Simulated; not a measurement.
Set up this calculation, as the native input.

| Property | Result |
| --- | --- |
| Task | single point |
| Functional | PBEsol |
| Potentials or basis | built-in PAW |
| Cutoff | 420 eV (not typed: the program's choice for these potentials) |
| k mesh | 7 × 7 × 5 |
| Occupations | gaussian, width 0.05 eV |
| Spin | no spin polarisation |

Crystal: BaGaGeH.

```
Ba Ge Ga H
1.0
     4.33440    0.00000    0.00000
    -2.16720    3.75370    0.00000
     0.00000    0.00000    5.18950
Ba Ge Ga H
1 1 1 1
Direct
  0.00000 0.00000 0.00000
  0.33333 0.66667 0.44370
  0.66667 0.33333 0.54320
  0.66667 0.33333 0.87300
```

The input as run:

input.yaml

```yaml
crystal:
  lattice:
    - [4.3344, 0.0, 0.0]
    - [-2.1672, 3.7537005102, 0.0]
    - [0.0, 0.0, 5.1895]
  atoms:
    - { symbol: Ba, position: [0.0, 0.0, 0.0] }
    - { symbol: Ge, position: [0.3333333333, 0.6666666667, 0.4437] }
    - { symbol: Ga, position: [0.6666666667, 0.3333333333, 0.5432] }
    - { symbol: H, position: [0.6666666667, 0.3333333333, 0.873] }
hamiltonian:
  xc: pbesol
  pseudopotentials: { kind: paw }
kpoints:
  mp_grid: { grid: [7, 7, 5] }
scf:
  occupations: { method: gaussian, width: 0.05 }
output:
  forces: true
  stress: true
  eigenvalues: true
```

Potentials or basis: built-in PAW.

Command:

```sh
$ dft run input.yaml --threads 2 --pin off --max-ram 5632MiB --backend cpu --events-out ev --progress --plain --runs-dir out
```

Results of the run:

| Item | Value |
| --- | --- |
| Pressure | -1.3 GPa |
| Largest force | 0.151 eV/Å |
| Band gap on the k mesh | 0.53 eV, direct |

Caveat: odd divisions of the mesh miss points on the zone boundary, where band edges often lie, so the gap on the mesh can be too wide; spin-orbit coupling is left out, which moves the levels of the heavy elements; the PAW data sets come from PBE, with cores solved anew for the run's functional, which leaves a small shift of forces and pressure.

Run time: 2.8 s on 2 threads of Intel(R) Xeon(R) Platinum 8375C CPU @ 2.90GHz (Ice Lake), on a shared host, peak memory 0.41 GiB.
